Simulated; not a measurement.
# Calculated ¹⁷O nuclear quadrupole resonance for CaAsH5O6

Cell: a computed structure from the Materials Project (it need not be an observed phase), atoms as given.

Space group Cc (No. 9); a = 6.7076, b = 15.4369, c = 6.0683 Å, β = 121.00°.

| site | Wyckoff | site symmetry | x | y | z |
| --- | --- | --- | --- | --- | --- |
| Ca | 4a | 1 | 0.4918 | 0.6724 | 0.2530 |
| H3 | 4a | 1 | 0.2024 | 0.1672 | 0.8516 |
| H5 | 4a | 1 | 0.7450 | 0.0103 | 0.9042 |
| H7 | 4a | 1 | 0.7569 | 0.0858 | 0.7331 |
| H9 | 4a | 1 | 0.2245 | 0.9899 | 0.4828 |
| H11 | 4a | 1 | 0.3888 | 0.0669 | 0.6412 |
| As | 4a | 1 | 0.5124 | 0.1755 | 0.2695 |
| O15 | 4a | 1 | 0.2325 | 0.0537 | 0.4961 |
| O16 | 4a | 1 | 0.7473 | 0.9253 | 0.3896 |
| O19 | 4a | 1 | 0.2649 | 0.1254 | 0.0033 |
| O21 | 4a | 1 | 0.3980 | 0.2215 | 0.4342 |
| O23 | 4a | 1 | 0.7263 | 0.1008 | 0.4283 |
| O25 | 4a | 1 | 0.6247 | 0.2506 | 0.1515 |

One atom of each set is listed; the run and its k-mesh use a cell of 26 atoms with edges of 8.42, 8.42, 6.07 Å.

All values are calculated (DFT, PBE, plane waves and PAW, scalar-relativistic, 420 eV cutoff, Γ-centred 5×5×5 k-points, Fermi–Dirac smearing 0.02 eV), not measured.

¹⁷O: I = 5/2, Q = -25.58 mb (year-2017 value). Static lattice, zero field.

**Question.** At which frequencies do the ¹⁷O NQR lines lie?

**Answer.** For I = 5/2 and η = 0 the lines are 3|C_Q|/20 and twice that; η pulls their ratio below 2. At large η the states mix, and weaker lines appear at sums of the main ones; lines under 5 % of the strongest are left out.

```
site  atoms  V_zz (10²¹ V/m²)  C_Q (MHz)     η  line frequencies (MHz)
 O15      2            -14.61       9.04  0.74        2.00, 2.50, 4.49
 O16      2            -12.00       7.42  0.85        1.77, 2.01, 3.78
 O19      2            -12.52       7.74  0.83        1.82, 2.11, 3.93
 O21      2             13.81      -8.54  0.10              1.30, 2.56
 O23      2             13.96      -8.63  0.07              1.30, 2.59
 O25      2             12.67      -7.84  0.17              1.21, 2.34
```

At O21, O23 and O25 V_zz points along its bond to As (within 3°) in each case. At O15 V_zz stands upright on the plane of its two bonds (within 1°).

The largest force is 0.4 eV/Å, so the atoms aren't at the calculated equilibrium and relaxing them would move these values.

Timing: the run behind this (26 atoms in its input) took 3 min of wall time on one thread of Arm Neoverse V1. Command: `dft run input.yaml --threads 1 --pin off --max-ram 2560MiB --backend cpu --events-out ev --progress --plain --runs-dir out`. The host was shared, so the time is rough. The program was a development build.
